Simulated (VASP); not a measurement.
**CuCl: single point with PBE**

Crystal: CuCl.

```
Cu Cl
1.0
     1.90530    1.10002    3.05433
    -1.90530    1.10002    3.05433
     0.00000   -2.20005    3.05433
Cu Cl
1 1
Direct
  0.01131 0.01131 0.01131
  0.75569 0.75569 0.75569
```

The cell is a database's computed one.

```json
{
 "Program": "VASP 6.6.1",
 "Task": "single point",
 "Functional": "PBE",
 "Potentials or basis": "VASP PAW PBE potentials, release 64 (Cu, Cl)",
 "Cutoff": "520 eV",
 "k mesh": "6 × 6 × 6",
 "Occupations": "gaussian, width 0.1 eV",
 "Spin": "collinear spin, typed start",
 "Starting moments": "[1.0, 0.0] μB",
 "Dipole correction": "no",
 "Further INCAR settings": "ALGO = Normal; EDIFF = 1e-06; NBANDS = 20"
}
```

```
Pressure                                              : 2.1 GPa
Largest force                                         : 0.019 eV/Å
Band gap on the k mesh                                : 0.59 eV, direct
Net moment                                            : 0.00 μB per cell
Valence electrons inside the program's atomic spheres : Cu 9.94; Cl 5.10
```

Forces in eV/Å, atoms in the order of the input:
```
Cu   0.000  0.000 -0.019
Cl   0.000  0.000  0.019
```

Stress tensor (GPa, compression positive):
```
2.04 0.00 0.00
0.00 2.04 0.00
0.00 0.00 2.27
```

Levels at points of the mesh, in eV from the valence-band top:
Spin up:
```tsv
k point	band 5	band 6	band 7	band 8	band 9	band 10	band 11	band 12	band 13	band 14
(0.00, 0.00, 0.00)	-1.60	-1.60	-0.07	0.00	0.00	0.59	6.64	6.64	6.93	11.77
(0.50, 0.00, 0.00)	-1.55	-1.52	-1.47	-0.68	-0.60	2.98	6.87	7.19	7.27	12.09
(0.50, 0.50, 0.00)	-1.74	-1.48	-1.40	-1.20	-1.19	3.39	4.53	8.90	11.16	11.22
(0.50, 0.50, 0.50)	-1.51	-1.51	-1.42	-0.57	-0.57	2.82	6.97	7.02	7.02	12.01
```
Spin down:
| k point | band 5 | band 6 | band 7 | band 8 | band 9 | band 10 | band 11 | band 12 | band 13 | band 14 |
| --- | --- | --- | --- | --- | --- | --- | --- | --- | --- | --- |
| (0.00, 0.00, 0.00) | -1.60 | -1.60 | -0.07 | 0.00 | 0.00 | 0.59 | 6.64 | 6.64 | 6.93 | 11.77 |
| (0.50, 0.00, 0.00) | -1.55 | -1.52 | -1.47 | -0.68 | -0.60 | 2.98 | 6.87 | 7.19 | 7.27 | 12.09 |
| (0.50, 0.50, 0.00) | -1.74 | -1.48 | -1.40 | -1.20 | -1.19 | 3.39 | 4.53 | 8.90 | 11.16 | 11.22 |
| (0.50, 0.50, 0.50) | -1.51 | -1.51 | -1.42 | -0.57 | -0.57 | 2.82 | 6.97 | 7.02 | 7.02 | 12.01 |

Wall time 28 s on 1 thread of Intel(R) Xeon(R) Platinum 8488C (Sapphire Rapids), on a shared host, peak memory 0.19 GiB.
